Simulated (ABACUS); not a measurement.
# TaW under changes of volume

One of the cells (16.837 Å³/atom); the others are scaled copies at fixed shape and fractional positions:

```xyz
2
Lattice="1.6141 -2.3070 0.0000 1.6141 2.3070 0.0000 0.0000 0.0000 4.5214" Properties=species:S:1:pos:R:3 pbc="T T T"
W     1.6141    0.0000    2.2607
Ta    0.0000    0.0000    0.0000
```

The cell comes from a database or a generator and needn't be the stable form of this composition.

| Quantity | Value |
| --- | --- |
| Program | ABACUS 3.10.1 |
| Functional | PBEsol |
| Potentials or basis | PseudoDojo NC SR 0.4.1 PBEsol standard |
| Cutoff | 1007 eV |
| Density cutoff | 4027 eV |
| Basis | plane waves |
| k mesh | 10 × 10 × 6 |
| Occupations | fermi-dirac, width 0.05 eV |
| Spin | no spin polarisation |

```tsv
volume (Å³/atom)	energy over the lowest point (meV/atom)	pressure (GPa)
15.827	25.66	12.3
16.163	6.51	6.0
16.500	0.00	0.3
16.837	4.90	-4.8
17.174	20.03	-9.5
17.510	44.36	-13.6
17.847	?	?
```

**Question.** What does the run at 17.847 Å³/atom give?

**Answer.** Energy over the lowest point 77.01 meV/atom; pressure -17.4 GPa.

Worked out: A Birch-Murnaghan fit of order 3 (a polynomial in V^(-2/3)) to the other rows has its minimum at 16.52 Å³/atom with B0 = V·E''(V) = 264 GPa and B' = 4.2 at fixed shape and positions, which overstates the stiffness. It gives 77.04 meV/atom at 17.847 Å³/atom, against the run's 77.01, and -dE/dV = -17.4 GPa, against -17.4.

Energies are extrapolated to zero smearing.

Time and hardware: 7 timed runs behind this (PBEsol equation of state; inputs of 2 atoms) took 45 to 54 s of wall time each (median 50 s), on 4 MPI ranks of Intel Xeon Platinum 8259CL (Skylake/Cascade Lake). Launch command: `OMP_NUM_THREADS=1 mpirun -np 4 abacus > log`. The hosts were shared, so the times are rough.
